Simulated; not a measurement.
Input and command of a calculation (plane waves; scalar-relativistic PAW potentials unless the input names others):

```yaml
crystal:
  lattice:
    - [-2.9510604861, -2.9510604861, -2.7591133689]
    - [2.9510604861, 2.9510604861, -2.7591133689]
    - [2.9510604861, -2.9510604861, 2.7591133689]
  atoms:
    - { symbol: Cu, position: [0.5, 0.0, 0.0] }
    - { symbol: Cu, position: [0.5, 0.5, 0.0] }
    - { symbol: Cu, position: [0.5, 0.0, 0.5] }
    - { symbol: Cu, position: [0.5, 0.5, 0.5] }
    - { symbol: Cu, position: [0.0, 0.0, 0.0] }
    - { symbol: Cu, position: [0.0, 0.5, 0.0] }
    - { symbol: Cu, position: [0.0, 0.0, 0.5] }
    - { symbol: Cu, position: [0.0, 0.5, 0.5] }
basis:
  ecutwfc: 420
kpoints:
  mp_grid: { grid: [16, 16, 16] }
hamiltonian:
  xc: pbe
  pseudopotentials: { kind: paw_fr }
scf:
  occupations: { method: tetrahedron }
  algorithm: direct_min
output:
  forces: true
  eigenvalues: true
  stress: true
magnetization:
  noncollinear: true
  spin_orbit: true
```

```bash
dft run input.yaml --threads 1 --pin off --max-ram 2560MiB --backend cpu --events-out ev --progress --plain --runs-dir out
```

Abridged log:
```
Error: inconsistent input (scf.algorithm, scf.occupations.method): direct minimisation with tetrahedron occupations — the free energy that is minimised is that of smeared or fixed occupations, and a tetrahedron fill has neither; use a smearing scheme or fixed occupations, or the default algorithm without scf.convergence.dm_fallback
```

Apart from outputs and empty bands, the input differs from a reference run on usual settings in hamiltonian.pseudopotentials: not typed → {"kind": "paw_fr"}; magnetization: not typed → {"noncollinear": true, "spin_orbit": true}; scf.occupations.width: 0.15 → not typed; scf.occupations.method: "gaussian" → "tetrahedron"; scf.algorithm: not typed → "direct_min". The reference, at the same geometry, gave pressure -0.03 GPa, largest force 0.000 eV/Å, no gap on the mesh. The program refused this input.